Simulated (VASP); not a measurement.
# K (P-1) in VASP: further runs

One crystal, K, is run at these levels: PBE, PBEsol; tasks: relaxation of cell and atoms.

All numbers are computed with VASP 6.6.1; they aren't measurements. Logs are shortened: lines on timing, memory, paths and dates and some standing lists are left out, and cuts for length are marked.

## 1. The cell of the first run

The typed cell holds 2 atoms: a = 4.797 Å, b = 4.797 Å, c = 8.308 Å, α = 73.22°, β = 73.22°, γ = 60.00°.

This isn't the form of K at room conditions, which is bcc.

## 2. Relaxation of cell and atoms, PBE (a zone-boundary wave of random shape, sigma 0.15 Å)

File INCAR:

```
PREC = Accurate
ENCUT = 600
EDIFF = 1E-7
ISMEAR = 1
SIGMA = 0.1
LREAL = F
LASPH = T
NELM = 100
ALGO = Normal
ISIF = 3
LWAVE = F
LCHARG = F
GGA = PE
IBRION = 2
NSW = 40
EDIFFG = -0.01
```

File KPOINTS:

```
Automatic mesh
0
Gamma
  7 7 4
```

File POSCAR:

```
K
1.0
    0.0000000000     -3.3918728200     -3.3918728200
   -3.3918728200      0.0000000000     -3.3918728200
    3.3918728200      3.3918728200     -6.7837456400
K
2
Direct
    0.5143608800      0.4697265700      0.4854802800
    0.9856391200      0.0302734300      0.0145197200
```

Potentials or basis: VASP PAW PBE potentials, release 64 (K_sv).

Command:

```sh
$ cat potpaw_PBE.64/K_sv/POTCAR > POTCAR
$ mpirun -np 1 vasp_std > vasp.out
```

OUTCAR:

```text
PREC = Accurate
   ENCUT = 600
   EDIFF = 1E-7
   ISMEAR = 1
   LREAL = F
   LASPH = T
   NELM = 100
   ISIF = 3
   GGA = PE
   IBRION = 2
   NSW = 40
   EDIFFG = -0.01

 ion  position               nearest neighbor table
   1  0.514  0.470  0.485-
   2  0.986  0.030  0.015-

  LATTYP: Found a trigonal (rhomboedric) cell.
 ALAT       =     8.3083576814
 COS(alpha) =     0.8333333333

  Lattice vectors:

 A1 = (   3.3918728200,   6.7837456400,  -3.3918728200)
 A2 = (   6.7837456400,   3.3918728200,  -3.3918728200)
 A3 = (   3.3918728200,   3.3918728200,  -6.7837456400)

Analysis of symmetry for initial positions (statically):
=====================================================================
 Subroutine PRICEL returns:
 Original cell was already a primitive cell.

 Routine SETGRP: Setting up the symmetry group for a
 trigonal (rhombohedral) supercell.

 Subroutine GETGRP returns: Found  2 space group operations
 (whereof  1 operations were pure point group operations)
 out of a pool of 12 trial point group operations.

The static configuration has the point symmetry C_1 .
 The point group associated with its full space group is S_2 .

Analysis of symmetry for dynamics (positions and initial velocities):
=====================================================================
 Subroutine PRICEL returns:
 Original cell was already a primitive cell.

 Routine SETGRP: Setting up the symmetry group for a
 trigonal (rhombohedral) supercell.

 Subroutine GETGRP returns: Found  2 space group operations
 (whereof  1 operations were pure point group operations)
 out of a pool of 12 trial point group operations.

The dynamic configuration has the point symmetry C_1 .
 The point group associated with its full space group is S_2 .

 Subroutine INISYM returns: Found  2 space group operations
 (whereof  1 operations are pure point group operations),
 and found     1 'primitive' translations

----------------------------------------------------------------------------------------

                                     Primitive cell

  volume of cell :     156.0913

  direct lattice vectors                    reciprocal lattice vectors
     0.000000000 -3.391872820 -3.391872820     0.073705594 -0.221116781 -0.073705594
    -3.391872820  0.000000000 -3.391872820    -0.221116781  0.073705594 -0.073705594
     3.391872820  3.391872820 -6.783745640     0.073705594  0.073705594 -0.073705594

  length of vectors
     4.796832544  4.796832544  8.308357681     0.244453799  0.244453799  0.127661833

  position of ions in fractional coordinates (direct lattice)
     0.514360880  0.469726570  0.485480280
     0.985639120  0.030273430  0.014519720

  ion indices of the primitive-cell ions
   primitive index   ion index
                 1           1
                 2           2

----------------------------------------------------------------------------------------

 KPOINTS: Automatic mesh

Automatic generation of k-mesh.
 Grid dimensions read from file:
 generate k-points for:    7    7    4

 Generating k-lattice:

  Cartesian coordinates                     Fractional coordinates (reciprocal lattice)
     0.010529371 -0.031588112 -0.010529371     0.142857143  0.000000000  0.000000000
    -0.031588112  0.010529371 -0.010529371     0.000000000  0.142857143  0.000000000
     0.018426398  0.018426398 -0.018426398     0.000000000  0.000000000  0.250000000

  Length of vectors
     0.034921971  0.034921971  0.031915458

  Shift w.r.t. Gamma in fractional coordinates (k-lattice)
     0.000000000  0.000000000  0.000000000

 -----------------------------------------------------------------------------
|                                                                             |
|           W    W    AA    RRRRR   N    N  II  N    N   GGGG   !!!           |
|           W    W   A  A   R    R  NN   N  II  NN   N  G    G  !!!           |
|           W    W  A    A  R    R  N N  N  II  N N  N  G       !!!           |
|           W WW W  AAAAAA  RRRRR   N  N N  II  N  N N  G  GGG   !            |
|           WW  WW  A    A  R   R   N   NN  II  N   NN  G    G                |
|           W    W  A    A  R    R  N    N  II  N    N   GGGG   !!!           |
|                                                                             |
|     Your reciprocal lattice and k-lattice belong to different lattice       |
|     classes:                                                                |
|                                                                             |
|        The reciprocal lattice is rhombohedral (trigonal),                   |
|        whereas your k-lattice is base-centered monoclinic.                  |
|                                                                             |
|     Results are often still useful ...                                      |
|                                                                             |
 -----------------------------------------------------------------------------

 WARNING: IBZKPT: internal override: KBLOWUP is changed to .FALSE.
      ... skipping the blow-up phase ...

 Subroutine IBZKPT returns following result:
 ===========================================

 Found     99 irreducible k-points:

 Following reciprocal coordinates:
            Coordinates               Weight
  0.000000  0.000000  0.000000      1.000000
  0.142857  0.000000 -0.000000      2.000000
  0.285714  0.000000  0.000000      2.000000
  0.428571  0.000000  0.000000      2.000000
  0.000000  0.142857 -0.000000      2.000000
  0.142857  0.142857 -0.000000      2.000000
[... 16 lines left out ...]
 -0.428571  0.428571  0.000000      2.000000
 -0.285714  0.428571  0.000000      2.000000
 [... further k-points ...]
   k-points           NKPTS =     99   k-points in BZ     NKDIM =     99   number of bands    NBANDS=     13
   number of dos      NEDOS =    301   number of ions     NIONS =      2
   total plane-waves  NPLWV = 112000
   dimension x,y,z NGX =    40 NGY =   40 NGZ =   70
   dimension x,y,z NGXF=    80 NGYF=   80 NGZF=  140
   ions per type =               2
   NGX,Y,Z   is equivalent  to a cutoff of  13.86, 13.86, 14.01 a.u.
   NGXF,Y,Z  is equivalent  to a cutoff of  27.73, 27.73, 28.01 a.u.
 SYSTEM =  unknown system
   PREC   = accura    normal or accurate (medium, high low for compatibility)
   ISTART =      0    job   : 0-new  1-cont  2-samecut
   ICHARG =      2    charge: 1-file 2-atom 10-const
   ISPIN  =      1    spin polarized calculation?
   LNONCOLLINEAR =      F non collinear calculations
   LSORBIT =      F    spin-orbit coupling
   LASPH  =      T    aspherical Exc in radial PAW
   ENCUT  =  600.0 eV  44.10 Ry    6.64 a.u.   9.58  9.58 16.59*2*pi/ulx,y,z
   NELM   =    100;   NELMIN=  2; NELMDL= -5     # of ELM steps
   EDIFF  = 0.1E-06   stopping-criterion for ELM
   LREAL  =      F    real-space projection
   EDIFFG = -.1E-01   stopping-criterion for IOM
   NSW    =     40    number of steps for IOM
   IBRION =      2    ionic relax: 0-MD 1-quasi-New 2-CG
   NFREE  =      1    steps in history (QN), initial steepest desc. (CG)
   ISIF   =      3    stress and relaxation
   ISYM   =      2    0-nonsym 1-usesym 2-fastsym
   POTIM  = 0.5000    time-step for ionic-motion
   TEBEG  =    0.0;   TEEND  =   0.0 temperature during run
   PSTRESS=    0.0 pullay stress
   NELECT =      18.0000    total number of electrons
   NUPDOWN=      -1.0000    fix difference up-down
   EMIN   =  10.00;   EMAX   =-10.00  energy-range for DOS
   EFERMI =   0.00;   METHOD = LEGACY
   ISMEAR =     1;   SIGMA  =   0.10  broadening in eV -4-tet -1-fermi 0-gaus
   EFERMI_NEDOS =   21; number of points for ismear=-14 and -15
   IALGO  =     38    algorithm
   IMIX   =      4    mixing-type and parameters
     AMIX     =   0.40;   BMIX     =  1.00
     AMIX_MAG =   1.60;   BMIX_MAG =  1.00
  volume/ion in A,a.u.               =      78.05       526.68
  Fermi-wavevector in a.u.,A,eV,Ry     =   0.796843  1.505815  8.639139  0.634959
  Thomas-Fermi vector in A             =   1.903445
   LORBIT       =      0    0 simple, 1 ext, 2 COOP (PROOUT), +10 PAW based schemes
   GGA     = PE    functional components
   LHFCALC =     F    Hartree Fock is set to
   AEXX    =    0.0000 exact exchange contribution
   IVDW    =     0    specifies the selected vdW correction
   LEPSILON=     F    determine dielectric tensor
   LRPA    =     F    only Hartree local field effects (RPA)
 conjugate gradient relaxation of ions
 non-spin polarized calculation
 Methfessel and Paxton  Order N= 1 SIGMA  =   0.10
  energy-cutoff  :      600.00
  volume of cell :      156.09
 maximum number of plane-waves:      5247
   NGX = 19   NGY = 19   NGZ = 33

--------------------------------------- Ionic step        1  -------------------------------------------

 number of electron      18.0000000 magnetization

 Free energy of the ion-electron system (eV)
  ---------------------------------------------------
  ext. energy  EPLUGINS =         0.00000000
  ---------------------------------------------------
  free energy    TOTEN  =        -2.08910687 eV

  energy without entropy =       -2.08820316  energy(sigma->0) =       -2.08880563

------------------------ aborting loop because EDIFF is reached ----------------------------------------

  FORCE on cell =-STRESS in cart. coord.  units (eV):
  Direction    XX          YY          ZZ          XY          YZ          ZX
  --------------------------------------------------------------------------------------
  -------------------------------------------------------------------------------------
  Total       -0.1415243     -0.1031622     -0.2044849      0.0598554     -0.0788965     -0.0394861
  in kB       -1.4526561     -1.0588936     -2.0989071      0.6143773     -0.8098221     -0.4052998
  external PRESSURE =      -1.5368189 kB  Pullay stress =       0.0000000 kB
[... 89 lines left out ...]
  FREE ENERGIE OF THE ION-ELECTRON SYSTEM (eV)
  ---------------------------------------------------
  free  energy   TOTEN  =        -2.0974461315 eV

  energy  without entropy=       -2.0967160370  energy(sigma->0) =       -2.09720277

[... ionic steps 4 to 14 ...]

--------------------------------------- Ionic step       15  -------------------------------------------

 number of electron      18.0000000 magnetization

------------------------ aborting loop because EDIFF is reached ----------------------------------------

  FORCE on cell =-STRESS in cart. coord.  units (eV):
  Direction    XX          YY          ZZ          XY          YZ          ZX
  --------------------------------------------------------------------------------------
  -------------------------------------------------------------------------------------
  Total       -0.0100515      0.0123492      0.0094299     -0.0093837      0.0005821     -0.0062079
  in kB       -0.1094166      0.1344285      0.1026504     -0.1021476      0.0063361     -0.0675763
  external PRESSURE =       0.0425541 kB  Pullay stress =       0.0000000 kB
[... 57 lines left out ...]
  energy  without entropy=       -2.1114843007  energy(sigma->0) =       -2.11101085

--------------------------------------- Ionic step       17  -------------------------------------------

 number of electron      17.9999999 magnetization

 Free energy of the ion-electron system (eV)
  ---------------------------------------------------
  ext. energy  EPLUGINS =         0.00000000
  ---------------------------------------------------
  free energy    TOTEN  =        -2.11094027 eV

  energy without entropy =       -2.11161525  energy(sigma->0) =       -2.11116526

 E-fermi :  -0.1286     XC(G=0):  -5.6531

 val. band max:       -0.1469931399   @ k =   0.4286   0.0000   0.5000
 cond. band min:      -0.0832496964   @ k =  -0.2857   0.2857   0.0000
 fundamental gap:      0.0637434435
 Fermi energy:        -0.1285615155

 k-point     1 :       0.0000    0.0000    0.0000
  band No.  band energies     occupation
      1     -32.2475      2.00000
      2     -32.2440      2.00000
      3     -15.7630      2.00000
      4     -15.7118      2.00000
      5     -15.7011      2.00000
      6     -15.6983      2.00000
      7     -15.6981      2.00000
      8     -15.6976      2.00000
      9      -2.2763      2.00000
     10       0.1690     -0.00021
     11       0.3938     -0.00000
     12       3.6366      0.00000
     13       3.9506      0.00000
[... 353 lines left out ...]
 k-point    24 :      -0.2857    0.4286    0.0000
  band No.  band energies     occupation
      1     -32.2433      2.00000
      2     -32.2421      2.00000
      3     -15.7528      2.00000
      4     -15.7497      2.00000
      5     -15.7383      2.00000
      6     -15.7273      2.00000
      7     -15.7236      2.00000
      8     -15.7100      2.00000
      9       0.2064     -0.00002
     10       0.9164     -0.00000
     11       1.3687     -0.00000
     12       1.4609     -0.00000
     13       2.2174      0.00000

 [... further k-points ...]
[... 5 lines left out ...]
  --------------------------------------------------------------------------------------
  -------------------------------------------------------------------------------------
  Total        0.0099771     -0.0046389      0.0194311      0.0012621      0.0018896     -0.0152182
  in kB        0.1087595     -0.0505686      0.2118167      0.0137580      0.0205985     -0.1658928
  external PRESSURE =       0.0900025 kB  Pullay stress =       0.0000000 kB
[... 17 lines left out ...]
  FREE ENERGIE OF THE ION-ELECTRON SYSTEM (eV)
  ---------------------------------------------------
  free  energy   TOTEN  =        -2.1109402694 eV

  energy  without entropy=       -2.1116152501  energy(sigma->0) =       -2.11116526

 reached required accuracy - stopping structural energy minimisation
```

Wall time 22 min (1 thread of Intel Xeon 6975P-C (Granite Rapids), shared host); peak memory 0.5 GiB.

Results:

| Item | Value |
| --- | --- |
| Free energy | -2.1109 eV |
| Relaxed volume | 73.49 Å³/atom |
| Relaxed cell | a = 4.609 Å, b = 4.612 Å, c = 7.942 Å, α = 78.88°, β = 79.26°, γ = 63.25° |
| Space group after relaxing (to 0.05 Å) | P-1 (No. 2) |
| Energy gained by relaxing | 10.9 meV/atom |
| Ionic steps | 17 |
| Pressure after relaxing | 0.0 GPa |
| Largest force after relaxing | 0.009 eV/Å |
| Band gap on the k mesh | none (metal or under the smearing width) |

Forces on the atoms (eV/Å):
```
K   -0.004  0.006 -0.005
K    0.004 -0.006  0.005
```

Step by step:
```csv
step,energy change (eV),largest force (eV/Å),pressure (GPa),volume (Å³)
1,0.0000,0.0845,-0.15,156.09
2,-0.0028,0.0830,-0.12,154.40
3,-0.0083,0.0778,-0.02,149.40
4,-0.0051,0.0658,0.24,139.66
5,-0.0095,0.0741,0.06,146.09
6,-0.0112,0.0660,0.05,146.36
7,-0.0152,0.0438,0.02,147.14
8,-0.0179,0.0124,-0.03,148.65
9,-0.0194,0.0185,0.00,147.62
10,-0.0195,0.0212,0.00,147.32
11,-0.0204,0.0199,0.00,147.32
12,-0.0206,0.0190,0.00,147.29
13,-0.0212,0.0155,0.00,147.52
14,-0.0212,0.0141,-0.01,147.64
15,-0.0215,0.0114,0.00,147.18
16,-0.0217,0.0091,0.02,146.51
17,-0.0218,0.0086,0.01,146.98
```

Final structure:
```yaml
crystal:
  lattice:
    - [-0.02112, -3.43668, -3.07150]
    - [-3.43309, -0.01023, -3.07964]
    - [3.49146, 3.53225, -6.19725]
  atoms:
    - { symbol: K, position: [0.49909, 0.48571, 0.49943] }
    - { symbol: K, position: [0.00091, 0.01429, 0.00057] }
```

## 3. Relaxation of cell and atoms, PBEsol (a zone-boundary wave of random shape, sigma 0.15 Å)

File INCAR:

```
SYSTEM = K
PREC = Accurate
ENCUT = 600
EDIFF = 1E-6
ISMEAR = 1
SIGMA = 0.1
LREAL = .False.
LASPH = .True.
NELM = 80
ALGO = Normal
ISIF = 3
LWAVE = .False.
LCHARG = .False.
GGA = PS
IBRION = 2
NSW = 40
EDIFFG = -0.01
```

File KPOINTS:

```
regular mesh
0
Gamma
  7 7 4
  0 0 0
```

POSCAR is that of step 2.

Potentials or basis: VASP PAW PBE potentials, release 64 (K_sv).

Command:

```sh
$ cat potpaw_PBE.64/K_sv/POTCAR > POTCAR
$ mpirun -np 1 vasp_std > vasp.out
```

It took 21 min on 1 thread of Intel Xeon 6975P-C (Granite Rapids), shared host; peak memory 0.49 GiB.

It converged, with:

```yaml
Free_energy: -2.2833 eV
Relaxed_volume: 70.87 Å³/atom
Relaxed_cell: a = 4.550 Å, b = 4.562 Å, c = 7.852 Å, α = 79.00°, β = 79.18°, γ = 63.12°
Space_group_after_relaxing_to_0.05_Å: P-1 (No. 2)
Energy_gained_by_relaxing: 15.2 meV/atom
Ionic_steps: 18
Pressure_after_relaxing: 0.0 GPa
Largest_force_after_relaxing: 0.008 eV/Å
Band_gap_on_the_k_mesh: none (metal or under the smearing width)
```

Forces in eV/Å, atoms in the order of the input:
```
K   -0.008  0.003 -0.001
K    0.008 -0.003  0.001
```

The path:
```
step  energy change (eV)  largest force (eV/Å)  pressure (GPa)  volume (Å³)
   1              0.0000                0.0806           -0.28       156.09
   2             -0.0059                0.0798           -0.22       153.07
   3             -0.0163                0.0811           -0.03       144.21
   4             -0.0172                0.0813            0.05       140.76
   5             -0.0188                0.0735            0.05       140.80
   6             -0.0227                0.0528            0.04       140.91
   7             -0.0263                0.0168            0.02       141.06
   8             -0.0279                0.0143           -0.01       142.11
   9             -0.0280                0.0149           -0.02       142.53
  10             -0.0288                0.0157            0.00       141.77
  11             -0.0291                0.0168            0.02       141.10
  12             -0.0298                0.0161            0.00       141.52
  13             -0.0298                0.0158           -0.01       141.78
  14             -0.0299                0.0161            0.00       141.70
  15             -0.0301                0.0131            0.00       141.74
  16             -0.0302                0.0095            0.00       141.80
  17             -0.0302                0.0120            0.00       141.77
  18             -0.0304                0.0084            0.00       141.74
```

Final structure:
```
K
1.0
    -0.02532   -3.38832   -3.03643
    -3.39764   -0.01597   -3.04402
     3.46132    3.48437   -6.12641
K
2
Cartesian
  0.0758 0.0421 -6.0576
  3.3794 0.0940 -9.2087
```

Levels at points of the mesh, in eV from the Fermi level:
```tsv
k point	band 7	band 8	band 9	band 10	band 11	band 12
(0.00, 0.00, 0.00)	-15.46	-15.46	-2.20	0.29	0.53	3.80
(0.00, 0.00, 0.50)	-15.47	-15.47	-1.48	-1.48	2.71	2.73
```

Caveat: the PAW data sets were made with another functional, which shifts forces and pressure a little.
